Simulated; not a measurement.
The system is TaF3.

```xyz
4
Lattice="3.9012 0.0000 0.0000 0.0000 3.9012 0.0000 0.0000 0.0000 3.9012" Properties=species:S:1:pos:R:3 pbc="T T T"
Ta    0.0000    0.0000    0.0000
F     0.0000    0.0000    1.9506
F     0.0000    1.9506    0.0000
F     1.9506    0.0000    0.0000
```

Base run:

```yaml
Program: an electronic-structure code
Functional: PBE
Potentials_or_basis: built-in PAW
Cutoff: "420 eV (not typed: the program's choice for these potentials)"
k_mesh: 7 × 7 × 7
Occupations: fermi-dirac, width 0.05 eV
Spin: no spin polarisation
```

Its results: band gap on the k mesh none (metal or under the smearing width); pressure 25.7 GPa.

Question: The run is repeated on the same cell with these changes: functional from PBE to PBEsol; spin from no spin polarisation to spin-orbit coupling, no magnetisation; potential files from those of the base run to others of the same set. What comes out?

Answer: Band gap on the k mesh none (metal or under the smearing width); pressure 20.9 GPa.

Several settings changed at once, so the effect can't be laid on one alone.

Caveats: spin-orbit coupling is left out, which moves the levels of the heavy elements (some runs); the PAW data sets come from PBE, with cores solved anew for the run's functional, which leaves a small shift of forces and pressure (some runs).

Wall times with 4 atoms in the input: PBE band structure, 4.4 s; PBEsol band structure with spin-orbit coupling, 53 s. They ran on 2 threads of Arm Neoverse N1. Launch command: `dft run input.yaml --threads 2 --pin off --max-ram 5632MiB --backend cpu --events-out ev --progress --plain --runs-dir out`. Each time covers all that its run computed. The hosts were shared, so the times are rough. The program was a development build.
